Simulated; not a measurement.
## Y₅Si₃: field gradients at two levels of theory

Cell: a Materials Project structure (computed, not necessarily an observed phase).

```cif
data_Y5Si3
_symmetry_space_group_name_H-M 'P6_3/mcm'
_symmetry_Int_Tables_number 193
_cell_length_a 8.4527
_cell_length_b 8.4527
_cell_length_c 6.4012
_cell_angle_alpha 90.000
_cell_angle_beta 90.000
_cell_angle_gamma 120.000
loop_
_atom_site_label
_atom_site_type_symbol
_atom_site_symmetry_multiplicity
_atom_site_Wyckoff_symbol
_atom_site_fract_x
_atom_site_fract_y
_atom_site_fract_z
Y1 Y 6 g 0.0000 0.7566 0.7500
Y7 Y 4 d 0.3333 0.6667 0.5000
Si Si 6 g 0.3939 0.0000 0.7500
```

One atom of each set is listed.

First run. Method: Kohn–Sham DFT, PBE, plane waves and PAW, scalar-relativistic, 420 eV cutoff, Γ-centred 4×4×5 k-points, Fermi–Dirac smearing 0.05 eV.

```
site  V_zz (10²¹ V/m²)     η
  Y1             -6.18  0.55
  Y7              0.10  0.00
  Si              3.22  0.04
```

Second run. The same atoms and settings, except that the functional is r2SCAN, the cutoff is 500 eV and the mesh is 5×5×5.

Task: What does the second run give?

Result: 

```json
{"site": "Y1", "V_zz": "-6.25", "η": "0.59", "change of V_zz": "-0.07"}
{"site": "Y7", "V_zz": "0.37", "η": "0.00", "change of V_zz": "+0.27"}
{"site": "Si", "V_zz": "3.05", "η": "0.05", "change of V_zz": "-0.17"}
```

The largest change of V_zz is on Y7, from 0.10 to 0.37. In per cent, |V_zz| changes by +1 on Y, -5 on Si (all sites that start above 2).

Without spin–orbit coupling (the program notes it for Y) the gradients can shift by some per cent, and by up to a factor of two, as the program warns.

Run times: of two timed runs behind this (inputs of 16 atoms), the shorter needed 41 s of wall time and the longer 1.9 min, on one thread of Arm Neoverse V1. Launch command: `dft run input.yaml --threads 1 --pin off --max-ram 2560MiB --backend cpu --events-out ev --progress --plain --runs-dir out`. The hosts were shared with other jobs. The program was a development build.
